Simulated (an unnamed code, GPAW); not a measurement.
Given: the input of a run of GPAW 26.7.0 (ASE script) on TlI. Atoms were shifted at random by some hundredths of an Å from the given cell, which wasn't relaxed again for these runs. 

Contents of run.py:

```python
from ase import Atoms
from ase.dft.bandgap import bandgap
from ase.io import write
from ase.units import GPa
from gpaw import GPAW, PW, setup_paths

setup_paths.insert(0, '.')

atoms = Atoms(['Tl', 'I'],
              cell=[[4.198, 0.0, 0.0],
                    [0.0, 4.198, 0.0],
                    [0.0, 0.0, 4.198]],
              scaled_positions=[[-0.000996, -0.006704, 0.005992],
                                [0.498927, 0.504737, 0.494735]],
              pbc=True)

calc = GPAW(mode=PW(600),
            xc='PBEsol',
            kpts={'size': (6, 6, 6), 'gamma': True},
            occupations={'name': 'fermi-dirac', 'width': 0.05},
            nbands=19,
            convergence={'density': 1e-05, 'energy': 1e-05},
            maxiter=150,
            txt='gpaw.txt')
atoms.calc = calc
energy = atoms.get_potential_energy()
forces = atoms.get_forces()
stress = atoms.get_stress()
calc.write('gs.gpw')
write('result.traj', atoms)
print(f'Energy: {energy:.6f} eV')
print('Forces (eV/A):')
print(forces.round(4))
print('Stress (GPa):', (stress / GPa).round(3))
print('Fermi level:', round(calc.get_fermi_level(), 4), 'eV')
print(f'Gap: {bandgap(calc)[0]:.4f} eV, direct: {bandgap(calc, direct=True)[0]:.4f} eV')
```

Potentials or basis: PAW data sets generated in the run's folder for this functional, pw.

Launch:

```sh
$ gpaw-setup -f PBEsol I Tl
$ OMP_NUM_THREADS=1 python run.py
```

Translate it to the unnamed code. Potentials or basis there: all-electron LAPW, scalar-relativistic.

As run (cutoffs and basis follow the program's own potentials, and thresholds, step limits or extra output files can differ):

input.yaml

```yaml
crystal:
  lattice:
    - [4.198, 0.0, 0.0]
    - [0.0, 4.198, 0.0]
    - [0.0, 0.0, 4.198]
  atoms:
    - { symbol: Tl, position: [-0.000996, -0.006704, 0.005992] }
    - { symbol: I, position: [0.498927, 0.504737, 0.494735] }
kpoints:
  mp_grid: { grid: [6, 6, 6] }
scf:
  occupations: { method: fermi_dirac, width: 0.05 }
hamiltonian:
  xc: pbesol
  pseudopotentials: { kind: all_electron, lapw: { basis_error: 0.001 } }
output:
  forces: true
  stress: true
  eigenvalues: true
  populations: true
```

Potentials or basis: all-electron LAPW, scalar-relativistic.

Run with:

```sh
$ dft run input.yaml --threads 1 --pin off --max-ram 3072MiB --backend cpu --events-out ev --progress --plain --runs-dir out
```

Both were run:

|  | GPAW | unnamed code |
| --- | --- | --- |
| Pressure | -0.9 GPa | -0.9 GPa |

Where the unnamed code's input types no cutoff or centring, it takes its own default and a Γ-centred mesh.

Pressure is positive in compression.

Wall time with 2 atoms in the input: PBEsol single point in the unnamed code, 52 s on one thread of AMD EPYC 7R43 (Zen 3). Time covers all that its run computed. The hosts were shared with other jobs. The unnamed code was a development build.
